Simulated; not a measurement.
# Te2Mo (P6_3/mmc): further runs, part 2 of 2

## Step 4: Band structure, r2SCAN, spin-orbit coupling, no magnetisation

File input.yaml:

```yaml
crystal:
  lattice:
    - [3.5182, 0.0, 0.0]
    - [-1.7591, 3.0468505756, 0.0]
    - [0.0, 0.0, 13.9736]
  atoms:
    - { symbol: Te, position: [0.6666666667, 0.3333333333, 0.379] }
    - { symbol: Te, position: [0.3333333333, 0.6666666667, 0.879] }
    - { symbol: Te, position: [0.6666666667, 0.3333333333, 0.121] }
    - { symbol: Te, position: [0.3333333333, 0.6666666667, 0.621] }
    - { symbol: Mo, position: [0.6666666667, 0.3333333333, 0.75] }
    - { symbol: Mo, position: [0.3333333333, 0.6666666667, 0.25] }
hamiltonian:
  xc: r2scan
  pseudopotentials: { kind: paw_fr }
magnetization:
  noncollinear: true
  spin_orbit: true
kpoints:
  mp_grid: { grid: [7, 7, 2] }
  band_path:
    path:
      - [[0.0, 0.0, 0.0], [0.5, 0.0, 0.0], [0.3333333333, 0.3333333333, 0.0], [0.0, 0.0, 0.0], [0.0, 0.0, 0.5], [0.5, 0.0, 0.5], [0.3333333333, 0.3333333333, 0.5], [0.0, 0.0, 0.5]]
      - [[0.5, 0.0, 0.5], [0.5, 0.0, 0.0]]
      - [[0.3333333333, 0.3333333333, 0.0], [0.3333333333, 0.3333333333, 0.5]]
    npoints: 14
scf:
  occupations: { method: fermi_dirac, width: 0.05 }
  n_extra_bands: 15
output:
  forces: true
  stress: true
  eigenvalues: true
  fatbands: true
```

Potentials or basis: built-in PAW.

The run is started by

```bash
$ dft run input.yaml --threads 2 --pin off --max-ram 5632MiB --backend cpu --events-out ev --progress --plain --runs-dir out
```

Standard output:

```text
Warning: RAYON_NUM_THREADS=2 ignored (pool sized by the plan → 2); use --threads N
scf.n_extra_bands = 15 over 92 filled bands (N_el = 92.0): the run solves 107 bands
Engine: dft, x86_64-unknown-linux-gnu
Pseudopotentials: kind: paw_fr
Pseudopotential: Te, paw_fr, valence charge 16, recommended cutoff 500 eV (meta_gga), Te.paw#standard-fr
Pseudopotential: Mo, paw_fr, valence charge 14, recommended cutoff 500 eV (meta_gga), Mo.paw#standard-fr
Functional definition: r2SCAN
  parameter k0 = 0.174
  parameter k1 = 0.065
  parameter a1 = 4.9479
  exchange = r2scan_x(k0 = k0, k1 = k1, a1 = a1)
  correlation = r2scan_c
non-collinear run that drives no moment, with spin-orbit: no starting moment large enough to seed its density (crystal.atoms[].spin), no starting occupations that ask for one, no magnetisation constraint and no magnetic field, so the semilocal B_xc is pinned to zero
Crystal: 6 atoms, lattice volume = 149.789 Å³
Basis set: ecut = 500 eV, 3795 PW (Γ), exchange–correlation on 108×108×432 points (64 copies of the dense FFT grid, shifted against one another)
Bands: 107, of which v1, the nominal top of the filled ones, is band 92 counted from 1 (91 counted from 0)
Symmetry: 24 space group operations + 24 with time reversal
Magnetic group: BNS 194.264 (UNI 1494), of the structure as read, at distance tolerance 5.3e-5 Å
k-points: 16 of 98
Projection manifold: j_resolved (fully-relativistic pseudo-atomic orbitals)
Non-local potential: Te, projectors of the file, l = 0: 2, l = 1: 4, l = 2: 4, l = 3: 4
Non-local potential: Mo, projectors of the file, l = 0: 3, l = 1: 4, l = 2: 4, l = 3: 2
PAW form: soft (Blöchl's): semilocal exchange-correlation on the pseudo side does not see the compensation charge
PAW frozen core: Te, regenerated for the run's functional (the file was generated under x = pbe(κ = 0.804, μ = 0.2195149727645171), c = pbe(β = 0.06672455060314922))
PAW frozen core: Mo, regenerated for the run's functional (the file was generated under x = pbe(κ = 0.804, μ = 0.2195149727645171), c = pbe(β = 0.06672455060314922))
[... 37 lines left out ...]
  E_local      = -7390.835325  (includes V_loc(G=0)·N_el)
  E_nonlocal   = -952.282193
  E_hartree    = 4137.872172
  E_xc         = -820.032736
  E_vxc        = -961.725668  (∫ρ·V_xc dr)
  E_paw        = -25126.103983  (= ΣΔE_a)
  E_vpaw       = -1858.267698  (= ΣTr[D̂ρ^β])
  E_aug_tail   = -0.000149  (compensation charges beyond the density's cutoff)
  E_vtau       = 61.055935  (kinetic-family band-sum trace: ∫τ·v_τ [+ j·A + Jᵃ·Aᵃ] dr)
  E_ewald      = -9316.621616
  E_core_change = 0.747870  (= ΣΔE_core)
  E_smearing   = -0.000008  (= −TS)
  E_closure    = 0.000000  (closes the sum)
  Σ components = -37859.169484   (vs F -37859.169484, Δ=0.00e0)
--- Forces (eV/Å), atoms counted from 1 ---
  atom   1  Te    -0.00000000    -0.00000000    -0.06682804
  atom   2  Te    -0.00000000     0.00000000    -0.06682804
  atom   3  Te    -0.00000000    -0.00000000     0.06682804
  atom   4  Te    -0.00000000     0.00000000     0.06682804
  atom   5  Mo     0.00000000    -0.00000000     0.00000000
  atom   6  Mo     0.00000000     0.00000000     0.00000000
  max |Σ_I F_I| component: 2.78e-17 eV/Å
--- Stress (GPa, compression-positive) ---
        2.551403       0.000000       0.000000
       -0.000000       2.551403       0.000000
        0.000000       0.000000       1.817256
  P = ⅓ Tr σ = 2.3067 GPa (23.067 kbar)
--- Band table (eV; the first three rows and the last of 16) ---
  k-point 0: bands = ["-50.3898", "-50.3898", "-50.3898", "-50.3898", "-26.0431", "-26.0431", "-26.0429", "-26.0429", "-26.0379", "-26.0379", "-26.0378", "-26.0378", "-25.9955", "-25.9955", "-25.9941", "-25.9941", "-25.9799", "-25.9799", "-25.9785", "-25.9785", "-25.4427", "-25.4427", "-25.4427", "-25.4427", "-24.5883", "-24.5883", "-24.5881", "-24.5881", "-24.5779", "-24.5779", "-24.5778", "-24.5778", "-24.5529", "-24.5529", "-24.5516", "-24.5516", "-24.5351", "-24.5351", "-24.5339", "-24.5339", "-24.5137", "-24.5137", "-24.5119", "-24.5119", "-24.5019", "-24.5019", "-24.5002", "-24.5002", "-23.0093", "-23.0093", "-23.0093", "-23.0093", "-22.9079", "-22.9079", "-22.9079", "-22.9079", "-1.2040", "-1.2040", "-0.8718", "-0.8718", "-0.2804", "-0.2804", "0.2482", "0.2482", "6.2016", "6.2016", "7.5550", "7.5550", "9.0811", "9.0811", "10.3663", "10.3663", "10.4219", "10.4219", "10.4627", "10.4627", "10.4769", "10.4769", "11.0323", "11.0323", "11.1200", "11.1200", "11.3717", "11.3717", "11.3921", "11.3921", "11.4062", "11.4062", "11.9407", "11.9407", "12.4076", "12.4076", "15.0764", "15.0764", "15.2105", "15.2105", "15.3533", "15.3533", "15.6428", "15.6428", "15.7047", "15.7047", "15.8508", "15.8508", "15.9283", "15.9283", "16.2098"]
  k-point 1: bands = ["-50.3898", "-50.3898", "-50.3898", "-50.3898", "-26.0430", "-26.0430", "-26.0430", "-26.0430", "-26.0378", "-26.0378", "-26.0378", "-26.0378", "-25.9948", "-25.9948", "-25.9948", "-25.9948", "-25.9792", "-25.9792", "-25.9792", "-25.9792", "-25.4427", "-25.4427", "-25.4427", "-25.4427", "-24.5882", "-24.5882", "-24.5882", "-24.5882", "-24.5778", "-24.5778", "-24.5778", "-24.5778", "-24.5523", "-24.5523", "-24.5523", "-24.5523", "-24.5345", "-24.5345", "-24.5345", "-24.5345", "-24.5129", "-24.5129", "-24.5129", "-24.5129", "-24.5010", "-24.5010", "-24.5010", "-24.5010", "-23.0093", "-23.0093", "-23.0093", "-23.0093", "-22.9079", "-22.9079", "-22.9079", "-22.9079", "-1.0757", "-1.0757", "-1.0757", "-1.0757", "0.0179", "0.0179", "0.0179", "0.0179", "6.7236", "6.7236", "6.7236", "6.7236", "10.1032", "10.1032", "10.1032", "10.1032", "10.4697", "10.4697", "10.4697", "10.4697", "10.5213", "10.5213", "10.5213", "10.5213", "11.1063", "11.1063", "11.1063", "11.1063", "11.3890", "11.3890", "11.3890", "11.3890", "12.2915", "12.2915", "12.2915", "12.2915", "15.1178", "15.1178", "15.1178", "15.1178", "15.5192", "15.5192", "15.5192", "15.5192", "15.7441", "15.7441", "15.7441", "15.7441", "16.1020", "16.1020", "16.1020"]
  k-point 2: bands = ["-50.3878", "-50.3878", "-50.3878", "-50.3878", "-26.0416", "-26.0416", "-26.0414", "-26.0414", "-26.0377", "-26.0377", "-26.0375", "-26.0375", "-25.9932", "-25.9932", "-25.9920", "-25.9920", "-25.9809", "-25.9809", "-25.9797", "-25.9797", "-25.4550", "-25.4550", "-25.4550", "-25.4550", "-24.5890", "-24.5890", "-24.5889", "-24.5889", "-24.5765", "-24.5765", "-24.5764", "-24.5764", "-24.5502", "-24.5502", "-24.5493", "-24.5493", "-24.5334", "-24.5334", "-24.5321", "-24.5321", "-24.5120", "-24.5120", "-24.5110", "-24.5110", "-24.4984", "-24.4984", "-24.4972", "-24.4972", "-23.0076", "-23.0076", "-23.0076", "-23.0076", "-22.9260", "-22.9260", "-22.9260", "-22.9260", "-0.9027", "-0.9027", "-0.5749", "-0.5749", "-0.0585", "-0.0585", "0.4416", "0.4416", "6.5215", "6.5215", "7.8469", "7.8469", "8.9187", "8.9187", "9.7825", "9.7825", "9.8377", "9.8377", "10.3171", "10.3171", "10.6541", "10.6541", "10.6847", "10.6847", "10.8091", "10.8091", "10.9050", "10.9050", "11.1949", "11.1949", "11.3861", "11.3861", "12.0682", "12.0682", "12.1202", "12.1202", "14.5455", "14.5455", "14.6527", "14.6527", "14.7248", "14.7248", "14.8432", "14.8432", "15.1308", "15.1308", "15.4344", "15.4344", "15.5854", "15.5854", "15.8710"]
  k-point 15: bands = ["-50.3785", "-50.3785", "-50.3784", "-50.3784", "-26.0463", "-26.0463", "-26.0369", "-26.0369", "-26.0293", "-26.0293", "-26.0286", "-26.0286", "-25.9937", "-25.9937", "-25.9859", "-25.9859", "-25.9795", "-25.9795", "-25.9749", "-25.9749", "-25.5172", "-25.5172", "-25.5105", "-25.5105", "-24.5797", "-24.5797", "-24.5746", "-24.5746", "-24.5736", "-24.5736", "-24.5733", "-24.5733", "-24.5612", "-24.5612", "-24.5384", "-24.5384", "-24.5362", "-24.5362", "-24.5144", "-24.5144", "-24.5124", "-24.5124", "-24.5004", "-24.5004", "-24.4869", "-24.4869", "-24.4776", "-24.4776", "-23.0412", "-23.0412", "-23.0112", "-23.0112", "-22.9842", "-22.9842", "-22.9797", "-22.9797", "1.3117", "1.3117", "1.3421", "1.3421", "1.6146", "1.6146", "1.6163", "1.6163", "7.1394", "7.1394", "7.2733", "7.2733", "7.3127", "7.3127", "7.6054", "7.6054", "8.4219", "8.4219", "8.6017", "8.6017", "8.6527", "8.6527", "8.7775", "8.7775", "9.3957", "9.3957", "9.5775", "9.5775", "10.3484", "10.3484", "10.3614", "10.3614", "11.9484", "11.9484", "12.1416", "12.1416", "13.6024", "13.6024", "13.6293", "13.6293", "14.1663", "14.1663", "14.2220", "14.2220", "14.5956", "14.5956", "14.7144", "14.7144", "16.2800", "16.2800", "16.3405"]
```

Run time: 14 min. Hardware: 2 threads of Intel Xeon at 2.50GHz (Skylake/Cascade Lake), shared host; peak memory 2.8 GiB.

Results:

- Free energy: -37859.1695 eV
- Pressure: 2.3 GPa
- Largest force: 0.067 eV/Å
- Band gap on the k mesh: 0.93 eV, indirect (least direct gap 1.30 eV)
- Band gap along the path: 0.81 eV, indirect (least direct gap 1.06 eV)

Forces on the atoms (eV/Å):
```
Te   0.000  0.000 -0.067
Te   0.000  0.000 -0.067
Te   0.000  0.000  0.067
Te   0.000  0.000  0.067
Mo   0.000  0.000  0.000
Mo   0.000  0.000  0.000
```

Stress tensor (GPa, compression positive):
```
2.55 0.00 0.00
0.00 2.55 0.00
0.00 0.00 1.82
```

Levels at the corners of the path, in eV from the valence-band top:
| point | band 88 | band 89 | band 90 | band 91 | band 92 | band 93 | band 94 | band 95 | band 96 | band 97 |
| --- | --- | --- | --- | --- | --- | --- | --- | --- | --- | --- |
| Γ | -1.00 | -0.47 | -0.47 | 0.00 | 0.00 | 2.67 | 2.67 | 2.80 | 2.80 | 2.95 |
| M | -1.02 | -0.69 | -0.69 | -0.42 | -0.42 | 1.32 | 1.32 | 1.38 | 1.38 | 1.57 |
| K | -1.97 | -0.35 | -0.35 | -0.04 | -0.04 | 1.02 | 1.02 | 1.05 | 1.05 | 1.28 |
| Γ | -1.00 | -0.47 | -0.47 | 0.00 | 0.00 | 2.67 | 2.67 | 2.80 | 2.80 | 2.95 |
| A | -1.02 | -0.12 | -0.12 | -0.12 | -0.12 | 2.71 | 2.71 | 2.71 | 2.71 | 3.11 |
| L | -1.03 | -0.56 | -0.56 | -0.56 | -0.56 | 1.35 | 1.35 | 1.35 | 1.35 | 1.75 |
| H | -2.16 | -0.32 | -0.32 | -0.11 | -0.11 | 1.02 | 1.02 | 1.06 | 1.06 | 1.71 |
| A | -1.02 | -0.12 | -0.12 | -0.12 | -0.12 | 2.71 | 2.71 | 2.71 | 2.71 | 3.11 |
| L | -1.03 | -0.56 | -0.56 | -0.56 | -0.56 | 1.35 | 1.35 | 1.35 | 1.35 | 1.75 |
| M | -1.02 | -0.69 | -0.69 | -0.42 | -0.42 | 1.32 | 1.32 | 1.38 | 1.38 | 1.57 |
| K | -1.97 | -0.35 | -0.35 | -0.04 | -0.04 | 1.02 | 1.02 | 1.05 | 1.05 | 1.28 |
| H | -2.16 | -0.32 | -0.32 | -0.11 | -0.11 | 1.02 | 1.02 | 1.06 | 1.06 | 1.71 |

Caveat: the k mesh misses the band edges, so the gap on the mesh is wider than the one along the path; the PAW data sets come from PBE, with cores solved anew for the run's functional, which leaves a small shift of forces and pressure.

## Step 5: Overview

```csv
level,spin,k mesh,cutoff (eV),gap on the mesh (eV),pressure (GPa),largest force (eV/Å)
RPBE,off,9 × 9 × 2,420,0.81,4.9,0.26
r2SCAN,off,9 × 9 × 2,500,0.89,2.2,0.08
r2SCAN,"SOC, no magnetisation",7 × 7 × 2,500,0.93,2.3,0.07
```

Alike in all rows: task band structure; potentials or basis built-in PAW; cell as given; smearing fermi-dirac 0.05 eV.

The pressure there spans 2.2 GPa (r2SCAN) to 4.9 GPa (RPBE); a positive pressure means that this level wants a larger cell, a negative one a smaller.

Caveats: the k mesh misses the band edges, so the gap on the mesh is wider than the one along the path; the PAW data sets come from PBE, with cores solved anew for the run's functional, which leaves a small shift of forces and pressure; spin-orbit coupling is left out, which moves the levels of the heavy elements (some runs); this functional lacks dispersion, which binds the layers, so the pressure and a relaxed spacing across them are unreliable (some runs).

Absolute energies hang on the potentials; compare differences alone.

## Step 6: Against experiment

Step 2. Measured gap of Te2Mo: 0.88 eV (indirect; 300 K; quoted in “Broadband infrared study of pressure-tunable Fano resonance and metallization transition in 2H-MoTe2”, 2022, pmc:9569381). This calculation gives 0.74 eV (-0.14 eV). Spin-orbit coupling on Mo, Te is left out. The value is that of RPBE, without temperature or zero-point motion. Semilocal functionals fall short of measured gaps as a rule.

Step 3. Against the measured gap of Te2Mo, 0.88 eV (indirect; 300 K; quoted in “Broadband infrared study of pressure-tunable Fano resonance and metallization transition in 2H-MoTe2”, 2022, pmc:9569381), the calculated 0.82 eV is off by -0.06 eV. Spin-orbit coupling on Mo, Te is left out. The value is that of r2SCAN, without temperature or zero-point motion.

Step 4. Against the measured gap of Te2Mo, 0.88 eV (indirect; 300 K; quoted in “Broadband infrared study of pressure-tunable Fano resonance and metallization transition in 2H-MoTe2”, 2022, pmc:9569381), the calculated 0.81 eV is off by -0.07 eV. The value is that of r2SCAN, without temperature or zero-point motion.
